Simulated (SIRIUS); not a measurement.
# HfS (P-6m2) in SIRIUS: equation of state, part 2 of 2

SIRIUS 7.10.0.

### Step 7. Single point, PBEsol, 18.04 Å³/atom (volume scaled by 1.06)

File sirius.json:

```json
{
  "control": {
    "processing_unit": "cpu",
    "verbosity": 2,
    "num_bands_to_print": 16,
    "print_forces": true,
    "print_stress": true
  },
  "parameters": {
    "electronic_structure_method": "pseudopotential",
    "xc_functionals": ["XC_GGA_X_PBE_SOL", "XC_GGA_C_PBE_SOL"],
    "gk_cutoff": 7.7,
    "pw_cutoff": 15.4,
    "ngridk": [9, 9, 8],
    "shiftk": [0, 0, 0],
    "smearing": "fermi_dirac",
    "smearing_width": 0.0018374661,
    "num_bands": 16,
    "num_mag_dims": 0,
    "num_dft_iter": 100,
    "energy_tol": 1e-08,
    "density_tol": 1e-06
  },
  "iterative_solver": {
    "type": "davidson",
    "min_tolerance": 1e-09,
    "tolerance_scale": [0.1, 0.25]
  },
  "mixer": {
    "type": "anderson",
    "beta": 0.7,
    "max_history": 8
  },
  "settings": {
    "tol_ne": 1e-10,
    "pseudo_grid_cutoff": 6.5
  },
  "unit_cell": {
    "lattice_vectors": [
      [1.0, 0.0, 0.0],
      [-0.500000000014, 0.866025403794, 0.0],
      [0.0, 0.0, 1.013009575653]
    ],
    "lattice_vectors_scale": 6.5225583668,
    "atom_coordinate_units": "lattice",
    "atom_types": ["Hf", "S"],
    "atom_files": {
      "S": "S.json",
      "Hf": "Hf.json"
    },
    "atoms": {
      "Hf": [
        [0.0, 0.0, 0.0]
      ],
      "S": [
        [0.6666666667, 0.3333333333, 0.5]
      ]
    }
  }
}
```

Potentials or basis: PseudoDojo 0.4.1 PBEsol standard (scalar relativistic).

Run with:

```console
$ upf_to_json S.upf
$ upf_to_json Hf.upf
$ OMP_NUM_THREADS=1 sirius.scf --input=sirius.json --output=out.json --task=0
```

What it wrote:

```text
[info] SIRIUS version : 7.10.0
[info] number of MPI ranks           : 1
[info] MPI grid                      : 1 1
[info] maximum number of OMP threads : 1
[fft] FFT context for density and potential
[fft] =====================================
[fft]   comm size                             : 1
[fft]   plane wave cutoff                     : 15.4
[fft]   grid size                             : 36 36 36   total : 46656
[fft]   grid limits                           : -17 18   -17 18   -17 18
[fft]   number of G-vectors within the cutoff : 7469
[fft]   local number of G-vectors             : 7469
[fft]   number of G-shells                    : 802
[fft] FFT context for coarse grid
[fft] =====================================
[fft]   comm size                             : 1
[fft]   plane wave cutoff                     : 15.4
[fft]   grid size                             : 36 36 36   total : 46656
[fft]   grid limits                           : -17 18   -17 18   -17 18
[fft]   number of G-vectors within the cutoff : 7469
[fft]   local number of G-vectors             : 7469
[fft]   number of G-shells                    : 802
[unit cell] lattice vectors
[unit cell]   a1 :       6.5225583668      0.0000000000      0.0000000000
[unit cell]   a2 :      -3.2612791835      5.6487012434      0.0000000000
[unit cell]   a3 :       0.0000000000      0.0000000000      6.6074140833
[unit cell] reciprocal lattice vectors
[unit cell]   b1 :       0.9633007409      0.5561619421     -0.0000000000
[unit cell]   b2 :       0.0000000000      1.1123238841      0.0000000000
[unit cell]   b3 :       0.0000000000     -0.0000000000      0.9509295509
[unit cell] unit cell volume :       243.44345584 [a.u.^3]
[unit cell] 1/sqrt(omega)    :         0.06409158
[unit cell] MT volume        :         0.00000000 ( 0.00%)
[unit cell] IT volume        :       243.44345584 (100.00%)
[unit cell] number of atom types : 2
[unit cell] type id : 0 symbol : Hf mt_radius :  16.550000 num_atoms : 1
[unit cell] type id : 1 symbol :  S mt_radius :  11.450000 num_atoms : 1
[unit cell] total number of atoms : 2
[unit cell] number of symmetry classes : 2
[unit cell] number of PAW atoms : 0
[... 340 lines left out ...]
[find] total charge          : 18.000000
[find] Energy
[find] --------------------------------------------------------------------------------
[find] valence_eval_sum               :      -4.63184567
[find] <rho|V^{XC}>                   :     -12.22482765
[find] <rho|E^{XC}>                   :     -17.35906305
[find] <mag|B^{XC}>                   :       0.00000000
[find] <rho|V^{H}>                    :      16.57578266
[find] one-electron contribution      :      -8.98280068 (Ha),     -17.96560137 (Ry)
[find] hartree contribution           :       8.28789133
[find] xc contribution                :     -17.35906305
[find] ewald contribution             :     -49.46222837
[find] PAW contribution               :       0.00000000
[find] smearing (-TS)                 :      -0.00004037
[find] SCF correction                 :      -0.00000222
[find] Total energy                   :     -67.51620299 (Ha),    -135.03240599 (Ry)
[find] Free energy (E-TS)             :     -67.51624336 (Ha),    -135.03248672 (Ry)
[find] band gap (eV)                  :       0.00000000
[find] Efermi                         :       0.51914127
[ground_state] === stress tensor components [kbar] ===
[ground_state] === stress_kin ===
[ground_state] -14934.686641   -0.000000   -0.000000
[ground_state]    -0.000000-14934.686640   -0.000000
[ground_state]    -0.000000   -0.000000-14563.427807
[ground_state] === stress_har ===
[ground_state] -3055.628567   -0.000000   -0.000000
[ground_state]    -0.000000-3055.628567   -0.000000
[ground_state]    -0.000000   -0.000000-3904.955814
[ground_state] === stress_ewald ===
[ground_state] 20899.240709    0.000000   -0.000000
[ground_state]     0.00000020899.240708    0.000000
[ground_state]    -0.000000    0.00000017978.389746
[ground_state] === stress_vloc ===
[ground_state]   621.844561    0.000000    0.000000
[ground_state]     0.000000  621.844561   -0.000000
[ground_state]     0.000000   -0.000000 4036.286785
[ground_state] === stress_xc ===
[ground_state] -6128.109138   -0.000000    0.000000
[ground_state]    -0.000000-6128.109138    0.000000
[ground_state]     0.000000    0.000000-6127.845769
[ground_state] === stress_core ===
[ground_state] 10801.851333    0.000000    0.000000
[ground_state]     0.00000010801.851333    0.000000
[ground_state]     0.000000    0.00000010801.999940
[ground_state] === stress_nonloc ===
[ground_state] -8096.266251   -0.000000    0.000000
[ground_state]    -0.000000-8096.266251    0.000000
[ground_state]     0.000000    0.000000-8100.469178
[ground_state] === stress_us_nl ===
[ground_state] -8096.266251   -0.000000    0.000000
[ground_state]    -0.000000-8096.266251    0.000000
[ground_state]     0.000000    0.000000-8100.469178
[ground_state] === stress_total ===
[ground_state]   108.246005    0.000000   -0.000000
[ground_state]     0.000000  108.246005   -0.000000
[ground_state]    -0.000000   -0.000000  119.977902
[ground_state] ==== total Forces in Ha/bohr =====
[ground_state] atom:    0, force:       0.0000000     -0.0000000      0.0000000
[ground_state] atom:    1, force:      -0.0000000      0.0000000      0.0000000
[ground_state] ==== ultrasoft contribution from Qij =====
[ground_state] atom:    0, force:       0.0000000      0.0000000      0.0000000
[ground_state] atom:    1, force:       0.0000000      0.0000000      0.0000000
[ground_state] ==== non-local contribution from Beta-projector =====
[ground_state] atom:    0, force:       0.0000000      0.0000000      0.0000000
[ground_state] atom:    1, force:       0.0000000      0.0000000      0.0000000
[ground_state] ==== contribution from local potential =====
[ground_state] atom:    0, force:       0.0000000     -0.0000000      0.0000000
[ground_state] atom:    1, force:       0.0000000     -0.0000000      0.0000000
[ground_state] ==== contribution from core density =====
[ground_state] atom:    0, force:       0.0000000      0.0000000      0.0000000
[ground_state] atom:    1, force:       0.0000000      0.0000000      0.0000000
[ground_state] ==== Ewald forces from ions =====
[ground_state] atom:    0, force:       0.0000000      0.0000000      0.0000000
[ground_state] atom:    1, force:      -0.0000000      0.0000000      0.0000000
[~DFT_ground_state] local op. applied: 26390
[~DFT_ground_state] evp. work count: 6665.88
[~DFT_ground_state] number of iterative solver steps: 2675
```

Results:

| Quantity | Value |
| --- | --- |
| Free energy | -1837.2106 eV |
| Pressure | -11.2 GPa |
| Band gap on the k mesh | none (metal or under the smearing width) |

### Step 8. Equation of state, PBEsol

No new run: the results of the series are fitted here.

Results:

- Equilibrium volume: 16.65 Å³/atom
- Bulk modulus at fixed shape and positions: 167 GPa
- Pressure derivative of the bulk modulus: 4.4

Energy against volume, from the lowest point:
| volume (Å³/atom) | energy (meV/atom) |
| --- | --- |
| 15.995 | 14.43 |
| 16.336 | 3.20 |
| 16.676 | 0.00 |
| 17.016 | 4.01 |
| 17.357 | 14.46 |
| 17.697 | 30.70 |
| 18.037 | 52.11 |

Caveat: the cell was scaled at fixed shape and fractional positions, which overstates the stiffness of a crystal with free parameters, most of all of layers and chains. The run has no spin-orbit coupling, so splittings on Hf are missing.
